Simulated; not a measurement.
## BaSr under pressure: fit and missing row

BaSr, Cmmm, a = 4.952 Å, b = 6.876 Å, c = 6.854 Å. The structure is a Materials Project entry; whether it is the stable form wasn't checked. The program: PBE, PAW, 420 eV, Γ-centred 10×10×6 mesh on 2 atoms, Gaussian smearing 0.10 eV; no spin polarisation. Cell and atoms are relaxed at each pressure, and no other structure is tried, so the rows at high pressure may lie past a change of phase.

| V (Å³/atom) | P (GPa) |
| --- | --- |
| 16.924 | ? |
| 20.345 | 49.99 |
| 26.538 | 25.00 |
| 33.985 | 12.02 |
| 44.701 | 4.00 |
| 53.582 | 1.00 |
| 58.342 | 0.01 |
| 65.080 | -0.93 |

Take V0 = 58.342 Å³/atom, count pressures from its P0 = 0.01 GPa, fit the third-order Birch–Murnaghan form to the other rows, and predict the missing pressure.

With the Eulerian strain f = ½[(V0/V)^(2/3) − 1] and y = (P − P0)/[3f(1 + 2f)^(5/2)], the form is the line y = B0 + 1.5 B0 (B0′ − 4) f. Rows (f, y): 0.50922, 5.65; 0.34537, 6.49; 0.21686, 7.50; 0.09714, 8.78; 0.02919, 9.81; -0.03514, 10.70. Means f = 0.1938, y = 8.1550; Σ(Δf)² = 0.2118, ΣΔfΔy = -1.973; the slope is their ratio. y = 9.960 − 9.314 f GPa, so B0 = 10.0 GPa and B0′ = 4 + 2 × (-9.314)/(3 × 9.960) = 3.38. At V = 16.924, f = 0.64101, y = 3.990 and P = 60.37 GPa. The run gave 90.01 GPa, so the fit is 29.64 GPa too low, 33 % of the span of the series, against an rms of 1.65 GPa on the fitted rows. The row lies outside the fitted range. The points of y bend away from a line: a fourth-order term fitted to them gives P = 83.02 GPa at this row's volume (the line 60.37, the run 90.01). Also, this row ran on the mesh 16×16×8, its neighbour on 14×14×8, which can shift it a little.

The mesh isn't the same in all rows (10×10×6, 12×12×8, 14×14×8, 16×16×8).

Time and hardware: 8 of the runs behind this (inputs of 2 atoms) took 54 s to 2.6 min of wall time each (median 1.8 min), on one thread (processor not recorded). Of these: PBE cell relaxation, 54 s. The program was a development build.
